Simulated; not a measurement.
Write the native input for the program that does the following.

* Task: band structure
* Functional: LDA
* Potentials or basis: built-in PAW
* Cutoff: 420 eV (not typed: the program's choice for these potentials)
* k mesh: 7 × 7 × 7
* Occupations: fermi-dirac, width 0.05 eV
* Spin: no spin polarisation
* Path: [["G", "X", "W", "K", "G", "L", "U", "W", "L", "K"], ["U", "X"]]
* Points for each segment of the path: 14

Crystal: In2Au.

```
CELL_PARAMETERS angstrom
0.00000 3.25100 3.25100
3.25100 0.00000 3.25100
3.25100 3.25100 0.00000
ATOMIC_POSITIONS crystal
Au 0.00000 0.00000 0.00000
In 0.75000 0.75000 0.75000
In 0.25000 0.25000 0.25000
```

The input as run:

input.yaml

```yaml
crystal:
  lattice:
    - [0.0, 3.251, 3.251]
    - [3.251, 0.0, 3.251]
    - [3.251, 3.251, 0.0]
  atoms:
    - { symbol: Au, position: [0.0, 0.0, 0.0] }
    - { symbol: In, position: [0.75, 0.75, 0.75] }
    - { symbol: In, position: [0.25, 0.25, 0.25] }
hamiltonian:
  xc: lda
  pseudopotentials: { kind: paw }
kpoints:
  mp_grid: { grid: [7, 7, 7] }
  band_path:
    path:
      - [[0.0, 0.0, 0.0], [0.5, 0.0, 0.5], [0.5, 0.25, 0.75], [0.375, 0.375, 0.75], [0.0, 0.0, 0.0], [0.5, 0.5, 0.5], [0.625, 0.25, 0.625], [0.5, 0.25, 0.75], [0.5, 0.5, 0.5], [0.375, 0.375, 0.75]]
      - [[0.625, 0.25, 0.625], [0.5, 0.0, 0.5]]
    npoints: 14
scf:
  occupations: { method: fermi_dirac, width: 0.05 }
  n_extra_bands: 7
output:
  forces: true
  stress: true
  eigenvalues: true
  fatbands: false
```

Potentials or basis: built-in PAW.

Run with:

```bash
$ dft run input.yaml --threads 2 --pin off --max-ram 5632MiB --backend cpu --events-out ev --progress --plain --runs-dir out
```

It gave:

| Quantity | Value |
| --- | --- |
| Pressure | -0.8 GPa |
| Band gap on the k mesh | none (metal or under the smearing width) |

Caveat: spin-orbit coupling is left out, which moves the levels of the heavy elements; the PAW data sets come from PBE, with cores solved anew for the run's functional, which leaves a small shift of forces and pressure.

It took 2.2 s on 2 threads of Intel(R) Xeon(R) 6975P-C (Granite Rapids) (shared host), peak memory 0.44 GiB.
